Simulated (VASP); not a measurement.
A run of VASP 6.6.1:

The input INCAR:

```
SYSTEM = CdH2O2
  ALGO = Normal
  EDIFF = 1E-7
  ENCUT = 520
  GGA = PE
  ISIF = 2
  ISMEAR = 0
  IVDW = 12
  LASPH = .True.
  LCHARG = .True.
  LELF = .True.
  LREAL = .False.
  LVHAR = .True.
  LWAVE = .False.
  NBANDS = 21
  NELM = 100
  PREC = Accurate
  SIGMA = 0.05
```

Contents of KPOINTS:

```
k-points
0
Gamma
  9 9 6
  0 0 0
```

File POSCAR:

```
CdH2O2
1.0
    3.6209917437      0.0000000000      0.0000000000
   -1.8104958718      3.1358708369      0.0000000000
    0.0000000000      0.0000000000      4.7822686687
Cd H O
1 2 2
Direct
    0.0000000000      0.0000000000      0.0000000000
    0.6666666667      0.3333333333      0.5509607200
    0.3333333333      0.6666666667      0.4490392800
    0.6666666667      0.3333333333      0.7593720000
    0.3333333333      0.6666666667      0.2406280000
```

Potentials or basis: VASP PAW PBE potentials, release 64 (Cd, H, O).

Run with:

```bash
$ cat potpaw_PBE.64/Cd/POTCAR potpaw_PBE.64/H/POTCAR potpaw_PBE.64/O/POTCAR > POTCAR
$ mpirun -np 1 vasp_std > vasp.out
```

Hardware: 1 thread of Intel(R) Xeon(R) Platinum 8259CL CPU @ 2.50GHz (Skylake/Cascade Lake) (shared host).

How long does it take, and how much memory?

Run time: 61 s on 1 thread of Intel(R) Xeon(R) Platinum 8259CL CPU @ 2.50GHz (Skylake/Cascade Lake), on a shared host, peak memory 0.23 GiB. Counts: scf iterations 15, k points 62.
